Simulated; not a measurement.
InRh:

```xyz
2
Lattice="3.1960 0.0000 0.0000 0.0000 3.1960 0.0000 0.0000 0.0000 3.1960" Properties=species:S:1:pos:R:3 pbc="T T T"
In    1.5980    1.5980    1.5980
Rh    0.0000    0.0000    0.0000
```

| Quantity | Value |
| --- | --- |
| Program | unnamed code |
| Task | single point |
| Functional | PBE |
| Potentials or basis | all-electron LAPW, scalar-relativistic |
| Cutoff | 263 eV (chosen from the basis error) |
| Basis error allowed | 0.001 eV/atom |
| k mesh | 8 × 8 × 8 |
| Occupations | fermi-dirac, width 0.05 eV |
| Spin | no spin polarisation |

On this cell: pressure 6.3 GPa; largest force zero by symmetry; band gap on the k mesh none (metal or under the smearing width).

The same run follows on a disturbed copy (atoms moved at random, drawn with an rms of 0.05 Å):

```xyz
2
Lattice="3.1960 0.0000 0.0000 0.0000 3.1960 0.0000 0.0000 0.0000 3.1960" Properties=species:S:1:pos:R:3 pbc="T T T"
In    1.5309    1.5799    1.5495
Rh   -0.0105   -0.0420   -0.0174
```

Question: What changes?

Answer: The energy (extrapolated to zero smearing) moves by +7.9 meV/atom; pressure 6.7 GPa; largest force 0.461 eV/Å; band gap on the k mesh none (metal or under the smearing width).

Forces on the atoms (eV/Å):
```
In   0.377 -0.161  0.209
Rh  -0.377  0.161 -0.209
```

Stress tensor (GPa, compression positive):
```
 6.54 -0.20  0.25
-0.20  6.74 -0.11
 0.25 -0.11  6.71
```

Of two timed runs behind this (PBE single point; inputs of 2 atoms), the shorter took 9.8 s of wall time and the longer 98 s, on one thread of Intel Xeon Platinum 8488C (Sapphire Rapids). Launch command: `dft run input.yaml --threads 1 --pin off --max-ram 3072MiB --backend cpu --events-out ev --progress --plain --runs-dir out`. The hosts were shared, so the times are rough. The program was a development build.
